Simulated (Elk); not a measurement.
Density of states of HoIr

Space group Pm-3m (No. 221). a = 3.383 Å, b = 3.383 Å, c = 3.383 Å, α = 90.00°, β = 90.00°, γ = 90.00°
```csv
atom,site,symmetry,x,y,z
Ho,1a,m-3m,0.0000,0.0000,0.0000
Ir,1b,m-3m,0.5000,0.5000,0.5000
```

The runs use the primitive cell with vectors (3.383, 0.000, 0.000), (0.000, 3.383, 0.000), (0.000, 0.000, 3.383) Å, to which the k mesh refers.

The cell comes from COD entry 2310186, which wasn't checked; take it as a given geometry.

Where the f shell is localised, expect the real compound to differ from this run without U.

Runs of this kind can end on a higher state of the open shell or of the magnetic order, so this needn't be the ground state of the method.

Spin–orbit coupling is left out, though it moves levels of the heavy atoms by tenths of an eV or more.

The calculation used DFT, PBE, all-electron APW+lo, Dirac cores, scalar-relativistic bands (Elk 11.2.3 with local patches).

The runs use a Γ-centred 9×9×9 k mesh, Fermi–Dirac smearing of 0.0544 eV, R·Kmax = 8 on the mean sphere radius, lmax = 10, spin-polarised from start moments Ho1 up, ending with a cell moment of 3.93 μB; no run of a second program bears this one out, and levels, gaps and moments can depend on Elk's basis and start.

States per eV and cell, averaged over 0.4 eV, from -5.9 to 3.9 eV, with energies (bin centres) from the Fermi level; empty bins are left out. The partial columns, the largest 4 alone, are parts inside the muffin-tin spheres by angular momentum, or the part between the spheres (interstitial), summed over atoms of an element and both spins.

```
E (eV)  spin-up  spin-down   Ho f  Ir d  interstitial  Ho d
  -5.8     0.09       0.08   0.00  0.00          0.09  0.00
  -5.4     0.12       0.11   0.00  0.01          0.12  0.00
  -5.0     0.18       0.14   0.00  0.02          0.16  0.01
  -4.7     0.45       0.29   0.01  0.12          0.32  0.04
  -4.3     0.76       0.61   0.03  0.31          0.55  0.10
  -3.9     1.36       0.86   0.19  0.80          0.73  0.14
  -3.5     2.77       1.38   1.26  1.52          0.91  0.19
  -3.1     8.23       1.49   6.90  1.59          0.85  0.17
  -2.7     9.37       1.45   7.94  1.67          0.81  0.19
  -2.3     2.92       2.10   1.04  2.71          0.84  0.27
  -2.0     2.03       2.38   0.46  2.87          0.72  0.21
  -1.6     2.16       2.29   0.42  2.94          0.71  0.15
  -1.2     1.52       1.03   0.28  1.55          0.46  0.09
  -0.8     0.91       0.81   0.25  0.79          0.39  0.09
  -0.4     0.52       2.45   2.07  0.44          0.27  0.05
   0.0     0.20      10.90  10.18  0.48          0.28  0.06
   0.4     0.15       5.15   4.54  0.44          0.16  0.05
   0.7     0.50       0.34   0.13  0.34          0.18  0.08
   1.1     0.65       0.59   0.06  0.44          0.35  0.16
   1.5     0.68       0.66   0.05  0.38          0.43  0.23
   1.9     0.71       0.68   0.04  0.34          0.46  0.31
   2.3     0.80       0.70   0.03  0.33          0.50  0.42
   2.7     1.03       0.84   0.02  0.38          0.63  0.61
   3.1     0.95       1.03   0.02  0.37          0.66  0.71
   3.4     0.97       0.87   0.02  0.28          0.60  0.74
   3.8     0.68       0.89   0.02  0.19          0.51  0.69
```

(1) Which of the resolved shells contributes most within 0.3 eV of the Fermi level?

(2) Where is the centre of the filled Ho f states between -15 eV and the top of the filled states?

Results:

(1) Ho f, with 91 % of all states there; Ir d follows with 5 %.

(2) -2.11 eV from the Fermi level.

Time and hardware: a run of the Elk calculation behind this (2 atoms in its input) needed 5.6 min (wall time) on one thread of Intel Xeon 6975P-C (Granite Rapids). The command was `OMP_NUM_THREADS=1 elk`. The host was shared, so the time is rough.
